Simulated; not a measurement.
Runs of the program on TiSi2. It takes space group Fddd (No. 70, orthorhombic). Conventional cell: a = 4.779 Å, b = 8.235 Å, c = 8.526 Å, α = 90.00°, β = 90.00°, γ = 90.00°. Around Ti (site symmetry 222) lie 10 Si at 2.55 to 2.78 Å. Si (site symmetry 2) is surrounded by 5 Si at 2.52 to 2.79 Å and 5 Ti at 2.55 to 2.78 Å. The cell is a database's computed one.

```tsv
task	level	U	cell	k mesh	cutoff (eV)	smearing	hubbard projectors	double counting	gap on the mesh (eV)	pressure (GPa)	relaxed volume (Å³/atom)	largest force (eV/Å)
single point	PBE	-	as given	7 × 7 × 7	420	gaussian 0.012 eV	-	-	none	2.1	-	0.01
relaxation of cell and atoms	RPBE+D3(BJ)	-	relaxed	7 × 7 × 7	420	fermi-dirac 0.05 eV	-	-	none	0.0	(a)	-
relaxation of cell and atoms	revPBE+D3(BJ)	-	relaxed	7 × 7 × 7	420	fermi-dirac 0.05 eV	-	-	none	0.0	(b)	-
single point	PBE	-	as given	7 × 7 × 7	420	gaussian 0.011 eV	-	-	none	2.1	-	0.01
relaxation of cell and atoms	r2SCAN	-	relaxed	7 × 7 × 7	500	fermi-dirac 0.05 eV	-	-	none	0.0	13.95	-
relaxation of cell and atoms	RPBE	-	relaxed	5 × 5 × 5	420	fermi-dirac 0.05 eV	-	-	none	0.0	14.43	-
relaxation of cell and atoms	PBEsol+U	Ti d U = 8 eV	relaxed	7 × 7 × 7	420	fermi-dirac 0.05 eV	ortho-atomic (the default)	fll (the default)	none	0.0	15.28	-
```

Alike in all rows: potentials or basis built-in PAW; no spin polarisation.

Question: Fill in the values left out.

Answer: (a) 11.61; (b) 13.19.

Caveats: the plane-wave basis is chosen anew once the cell has moved, so the energies of steps on either side of that aren't comparable (some runs); the PAW data sets come from PBE, with cores solved anew for the run's functional, which leaves a small shift of forces and pressure (some runs); the potentials were made for another functional, which shifts forces and pressure (some runs); pairwise dispersion overbinds metals, which lowers pressure and volume (some runs); the volume moved by over 15 % (some runs); U without spin polarisation on a metal has little footing (some runs); the U is typed as a test and isn't derived for this compound (some runs).

A k mesh can miss the band edges.

A gap of «none» marks a metal or a gap under the smearing width.

Not every run made on this cell is shown here.

Wall time of the runs with 6 atoms in the input: PBE single point (2 runs), 6.9 to 7.2 s each on one thread; RPBE cell relaxation, 15 s on 2 threads; revPBE+D3(BJ) cell relaxation, 38 s on one thread; r2SCAN cell relaxation, 46 s on 2 threads; RPBE+D3(BJ) cell relaxation, 47 s on one thread; PBEsol+U cell relaxation, 70 s on 2 threads. They ran on various AMD EPYC, Arm Neoverse and Intel Xeon processors. Launch command of the longest: `dft run input.yaml --threads 2 --pin off --max-ram 5632MiB --backend cpu --events-out ev --progress --plain --runs-dir out`. Each time covers all that its run computed. The hosts were shared, so the times are rough. The program was a development build.
